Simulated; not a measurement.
PbCN₂, a database entry at a rescaled volume

```yaml
crystal:
  lattice:
    - [5.59038, 0.00000, 0.00000]
    - [0.00000, 11.81098, 0.00000]
    - [0.00000, 0.00000, 3.89303]
  atoms:
    - { symbol: N, position: [0.43000, 0.14400, 0.47500] }
    - { symbol: N, position: [0.57000, 0.85600, 0.97500] }
    - { symbol: N, position: [0.07000, 0.64400, 0.97500] }
    - { symbol: N, position: [0.93000, 0.35600, 0.47500] }
    - { symbol: C, position: [0.62000, 0.10200, 0.46000] }
    - { symbol: C, position: [0.38000, 0.89800, 0.96000] }
    - { symbol: C, position: [0.88000, 0.60200, 0.96000] }
    - { symbol: C, position: [0.12000, 0.39800, 0.46000] }
    - { symbol: Pb, position: [0.10710, 0.13590, 0.00000] }
    - { symbol: Pb, position: [0.89290, 0.86410, 0.50000] }
    - { symbol: Pb, position: [0.39290, 0.63590, 0.50000] }
    - { symbol: Pb, position: [0.60710, 0.36410, 0.00000] }
    - { symbol: N, position: [0.82600, 0.05900, 0.45000] }
    - { symbol: N, position: [0.17400, 0.94100, 0.95000] }
    - { symbol: N, position: [0.67400, 0.55900, 0.95000] }
    - { symbol: N, position: [0.32600, 0.44100, 0.45000] }
```

Level: r2SCAN, no spin polarisation; 500 eV; 5×3×7 Γ-centred mesh; fermi-dirac occupations (width 0.1 eV); the program, fixed geometry.

Q: Which orbitals make up the band edges?

A: Within 0.7 eV of the edges, the states project mainly on N p (78 %) below the gap and on Pb p (70 %) above it.

Q: Metal or insulator? Give the gap.

A: The gap on the k mesh is 2.18 eV; the mesh may miss the band edges, so the true gap of this level can be smaller.

Q: What does the stress say?

A: The pressure is 2.1 GPa (compression positive), so with the atoms held at these fractions the cell would first expand; the forces are large, so a full relaxation may end otherwise. The principal stresses -1.1, 1.4, 6.0 GPa differ, so its shape would change too.

Q: Which atom feels the largest force, and which way?

A: The largest is on C5 (and as large on other atoms): 3.63 eV/Å, components (3.19, -1.74, -0.07). It makes 176° with the line to a nearest neighbour, N1 at 1.17 Å, pointing away from it.

Q: What is the formation energy?

A: 0.08 eV an atom against the elements' usual phases (free molecules for gases, crystals otherwise, with no correction for O₂ or N₂), so at this geometry it isn't bound against them. Relaxing would lower it.

Origin: a database entry at a rescaled volume. Caveats: an odd or shifted mesh can miss the band edges, so this level's true gap may be smaller; no spin-orbit coupling, which can shift this gap by tenths of an eV; forces this large suggest misplaced atoms in the database entry; atoms or cell far from equilibrium.

The run behind this (16 atoms in its input) took 5 min of wall time on one thread (processor not recorded). The program was a development build.
